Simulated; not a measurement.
# WTeS (TeWS-type): one cell under locks on the spin (series 2), part 4 of 4

What does it cost to force the spins of WTeS (TeWS-type) into other sizes and orders? Cell and atoms stay fixed.

DFT PBEsol+U (U_eff = 1 eV on W d), plane waves, PAW, no spin–orbit coupling unless a run says so.

**7. Total moment held at first, then free, 2.00 μB per cell**

The input, input.yaml:

```yaml
crystal:
  lattice:
    - [3.35967334, 0.0, 0.0]
    - [-1.67983667, 2.90956246, 0.0]
    - [0.0, 0.0, 23.96887969]
  atoms:
    - { symbol: S, position: [0.6666666667, 0.3333333333, 0.087087] }
    - { symbol: S, position: [0.6666666667, 0.3333333333, 0.213792] }
    - { symbol: Te, position: [0.3333333333, 0.6666666667, 0.530771] }
    - { symbol: Te, position: [0.3333333333, 0.6666666667, 0.372075] }
    - { symbol: W, position: [0.3333333333, 0.6666666667, 0.150435], spin: 1.0 }
    - { symbol: W, position: [0.6666666667, 0.3333333333, 0.451445], spin: 1.0 }
basis:
  ecutwfc: 420
  ecutrho_ratio: 4
kpoints:
  mp_grid: { grid: [6, 6, 1] }
hamiltonian:
  xc: pbesol
  hubbard:
    sites: [{ site: 4, l: d, u_eff: 1.0 }, { site: 5, l: d, u_eff: 1.0 }]
scf:
  occupations: { method: gaussian, width: 0.05 }
  lower_state_search: "off"
  max_iter: 150
output:
  forces: true
  stress: true
  eigenvalues: true
  populations: true
  hubbard: { sites: [{ site: 4, l: d }, { site: 5, l: d }] }
magnetization:
  spin_polarized: true
  initial_magnetization: 2.0
  spin_locking: { lock_magnetization: soft, n_iters: 6 }
```

The lock is temporary (n_iters 6) and is released on the way.

On the command line:

```bash
> dft run input.yaml --threads 4 --pin off --max-ram 6144MiB --backend cpu --events-out ev --progress --plain --runs-dir out
```

Log (excerpt; [...] marks lines left out):

```text
Warning: output.stress: scf.convergence.dr2_threshold = 1e-7 eV (the SCF's general default) is looser than the 6e-10 eV advised for a printed stress (1e-10 eV for each atom of the cell: 6). What an SCF threshold leaves in a stress goes as its square root, and in the free energy as the [...]
Warning: RAYON_NUM_THREADS=4 ignored (pool sized by the plan → 4); use --threads N
S: projections on atomic orbitals take those of the free atom [Ne] 3s2 3p4, of charge +0.00 (hamiltonian.pseudopotentials.projection_atoms); the dataset's partial waves leave at most 1.6e-7 of an orbital's norm unspanned inside its sphere
[...]
WARN: the starting moments were not kept: the SCF closed with an absolute magnetisation of 5.2e-5 μB, where they sum to 2 μB in size (2 sites). That is at most 0.1 of that sum. Measured as dr2_m measures the in/out step, that magnetisation stands 5.0e-10 eV from none, at or under the [...]
  spilling = 0.006757 (of n_electrons = 72.000000)
--- Occupation matrices: 2 shells (run DFT+U table (all-electron-ortho-atomic); ε = 1.02e-3) ---
  W4 d_5D: site group C3v (3m)
  W4 d_5D up     Tr n = 2.4304  λ = 0.438 0.438 0.496 0.496 0.562  [2× xz 0.50 E(1.00) | 2× x2-y2 0.50 E(1.00) | z2 1.00 A1(1.00)]
  W4 d_5D dn     Tr n = 2.4303  λ = 0.438 0.438 0.496 0.496 0.562  [2× xz 0.50 E(1.00) | 2× x2-y2 0.50 E(1.00) | z2 1.00 A1(1.00)]
  W5 d_5D: site group C3v (3m)
  W5 d_5D up     Tr n = 2.6371  λ = 0.513 0.513 0.533 0.540 0.540  [2× xz 0.50 E(1.00) | z2 1.00 A1(1.00) | 2× x2-y2 0.50 E(1.00)]
  W5 d_5D dn     Tr n = 2.6371  λ = 0.513 0.513 0.533 0.540 0.540  [2× xz 0.50 E(1.00) | z2 1.00 A1(1.00) | 2× x2-y2 0.50 E(1.00)]
  Tr n, λ and their labels are of the run-group-symmetrised matrices; stabiliser: 12 of 12 elements of G0×{1,Θ} (closed), max defect 4.6e-5 at τ = 2.2e-4
```

It took 9.6 s on 4 threads of Arm Neoverse V2, shared host; peak memory 0.69 GiB.

End state: a gap on the mesh of 0.09 eV, pressure -2.5 GPa, no moment over 0.05 μB in any sphere, largest force component 0.49 eV/Å, 6 symmetry operations imposed.

The shells' filling, with natural orbitals sorted by occupation:

```
        shell  channel  electrons  over 0.8  0.2 to 0.8  under 0.2
W 5d (atom 5)       up       2.43         0           5          0
W 5d (atom 5)     down       2.43         0           5          0
W 5d (atom 6)       up       2.64         0           5          0
W 5d (atom 6)     down       2.64         0           5          0
```

**8. Results**

The summary covers parts 1 to 4.

Energies count from the lowest free state and have the smearing extrapolated to zero; for held moments they are taken at the target, with the constraint's term.

| start | energy (meV/atom) | gap (eV) | pressure (GPa) | largest moment (μB) | SCF cycles | time |
| --- | --- | --- | --- | --- | --- | --- |
| ferromagnetic start, free, default search (earlier series) | 0.0 | 0.09 | -2.5 | 0.00 | 24 | 10 s |
| ferrimagnetic site moments held at first, then free | 0.0 | 0.09 | -2.5 | 0.00 | 38 | 13 s |
| canted directions held, 30° [held] | 0.0 | 0.09 | -2.5 | 0.00 | 28 | 2.9 min |
| total moment held at first, then free, 2.00 μB per cell | 0.0 | 0.09 | -2.5 | 0.00 | 27 | 9.6 s |
| site moments held (series factor 0.3; the input gives the size) [held] | 105.4 | metal | -1.9 | 0.60 | 43 | 15 s |
| total moment locked, 1.00 μB per cell [held] | 105.4 | metal | -2.2 | 0.39 | 27 | 9.7 s |
| total moment locked, 4.40 μB per cell [held] | 642.2 | metal | 2.5 | 1.23 | 30 | 18 s |

The 3 free runs end within about 1 meV/atom of each other. The run with the program's default settings reaches the lowest one found. Moments of non-collinear runs come from another integration than those of collinear runs, so the two kinds don't compare to better than a few tenths of a μB. The lock of «canted directions held, 30°» costs nothing: that run ends at the energy of the lowest free state, with its moments gone, so the lock held nothing. The lowest state found need not be the ground state, and the geometry wasn't relaxed for any of them. Spin–orbit coupling is left out.
